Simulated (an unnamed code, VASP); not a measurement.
**ZrH2 in VASP and in the unnamed code**

File INCAR:

```
SYSTEM = ZrH2
PREC     = Accurate       ! precision mode
ENCUT    = 520            ! plane-wave cutoff, eV
EDIFF    = 1E-7           ! SCF threshold, eV
ISMEAR   = -1             ! smearing method
SIGMA    = 0.05           ! smearing width, eV
LREAL    = .FALSE.        ! projectors in reciprocal space
LASPH    = .TRUE.         ! aspherical terms in the spheres
NELM     = 80             ! most SCF steps
ALGO     = Normal         ! electronic algorithm
ISIF     = 2              ! what is computed and relaxed
LWAVE    = .FALSE.        ! write WAVECAR
LCHARG   = .FALSE.        ! write CHGCAR
GGA      = PE             ! functional
NBANDS   = 14             ! bands
```

Contents of KPOINTS:

```
Automatic mesh
0
G
  10 10 10
  0 0 0
```

File POSCAR:

```
ZrH2
1.0
    0.0000000000      2.4092250000      2.4092250000
    2.4092250000      0.0000000000      2.4092250000
    2.4092250000      2.4092250000      0.0000000000
Zr H
1 2
Direct
    0.0090770000     -0.0109420000     -0.0061940000
    0.2495050000      0.2550630000      0.2503180000
    0.7577470000      0.7495650000      0.7326900000
```

The input input.yaml:

```yaml
crystal:
  lattice:
    - [0.0, 2.409225, 2.409225]
    - [2.409225, 0.0, 2.409225]
    - [2.409225, 2.409225, 0.0]
  atoms:
    - { symbol: Zr, position: [0.009077, -0.010942, -0.006194] }
    - { symbol: H, position: [0.249505, 0.255063, 0.250318] }
    - { symbol: H, position: [0.757747, 0.749565, 0.73269] }
hamiltonian:
  xc: pbe
  pseudopotentials: { kind: paw }
kpoints:
  mp_grid: { grid: [10, 10, 10] }
scf:
  occupations: { method: fermi_dirac, width: 0.05 }
output:
  forces: true
  stress: true
  eigenvalues: true
```

Change from the starting cell: atoms moved at random, drawn with an rms of 0.05 Å.

Alike in both runs: task single point; functional PBE; k mesh 10 × 10 × 10; occupations fermi-dirac, width 0.05 eV; no spin polarisation.

```csv
,VASP,unnamed code
version,VASP 6.6.1,unnamed code
potentials or method,"VASP PAW PBE potentials, release 64 (Zr_sv, H)",unnamed-code PAW
plane-wave cutoff (eV),520,420
valence electrons in the cell,14,14
```

VASP gave:

| Quantity | Value |
| --- | --- |
| gap on the k mesh at the Fermi level (eV) | none |
| pressure (GPa) | -0.7 |
| largest component of the traceless stress (GPa) | 1.24 |
| rms of the force components (eV/Å) | 0.143 |

Problem. Which values does the unnamed code return?

Solution. gap on the k mesh at the Fermi level (eV): none; pressure (GPa): -0.7; largest component of the traceless stress (GPa): 1.24; rms of the force components (eV/Å): 0.142.

Atom by atom the forces differ by 0.000 eV/Å (rms over components). A gap of «none» marks a metal or a gap that the smearing closes. With one functional, cell and mesh, what is left measures potentials, basis and numerics.

Time and hardware:

- unnamed code: 6.8 s of wall time on 2 threads of an Arm Neoverse V1, started by `dft run input.yaml --threads 2 --pin off --max-ram 5120MiB --backend cpu --events-out ev --progress --plain --runs-dir out`.

Each run was timed once on a shared host, so it is rough. A time includes anything else that the run computed. The unnamed code was a development build. These times show the scale of the cost.
